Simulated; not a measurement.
NbRu:

```
CELL_PARAMETERS angstrom
3.00000 0.00000 0.00000
0.00000 3.00000 0.00000
0.00000 0.00000 3.38000
ATOMIC_POSITIONS crystal
Ru 0.50000 0.50000 0.50000
Nb 0.00000 0.00000 0.00000
```

| Property | Result |
| --- | --- |
| Program | unnamed code |
| Task | relaxation of cell and atoms |
| Functional | PBE |
| Dispersion | D4 |
| Potentials or basis | built-in PAW |
| Cutoff | 420 eV (not typed: the program's choice for these potentials) |
| k mesh | 9 × 9 × 8 |
| Occupations | fermi-dirac, width 0.05 eV |
| Spin | no spin polarisation |

At the start: volume 15.21 Å³/atom.

Problem. How do energy, volume and symmetry change on relaxing?

Solution. It ends after 5 steps and the volume is 15.72 Å³/atom (+3.4 %); space group P4/mmm (No. 123, to 0.05 Å).

Step by step:
```csv
step,energy change (eV),largest force (eV/Å),volume (Å³)
1,0.0000,0.0000,30.42
2,-0.0288,0.0000,31.53
3,-0.0290,0.0000,31.45
4,-0.0290,0.0000,31.44
5,-0.0294,0.0000,31.44
```

Final structure:
```cif
data_structure
_symmetry_space_group_name_H-M 'P 1'
_symmetry_Int_Tables_number 1
_cell_length_a 3.0507
_cell_length_b 3.0507
_cell_length_c 3.3780
_cell_angle_alpha 90.000
_cell_angle_beta 90.000
_cell_angle_gamma 90.000
_cell_volume 31.44
loop_
_atom_site_label
_atom_site_type_symbol
_atom_site_fract_x
_atom_site_fract_y
_atom_site_fract_z
_atom_site_occupancy
Ru1 Ru 0.50000 0.50000 0.50000 1
Nb1 Nb 0.00000 0.00000 0.00000 1
```

Caveat: the plane-wave basis is chosen anew once the cell has moved, so the energies of steps on either side of that aren't comparable; pairwise dispersion overbinds metals, which lowers pressure and volume.

The PBE+D4 cell relaxation behind this (2 atoms in its input) took 17 s (wall time) on 2 threads of Intel Xeon at 2.5 GHz (Skylake/Cascade Lake), with a peak memory of 0.38 GiB. Launch command: `dft run input.yaml --threads 2 --pin off --max-ram 5632MiB --backend cpu --events-out ev --progress --plain --runs-dir out`. The host was shared, so the time is rough. The program was a development build.
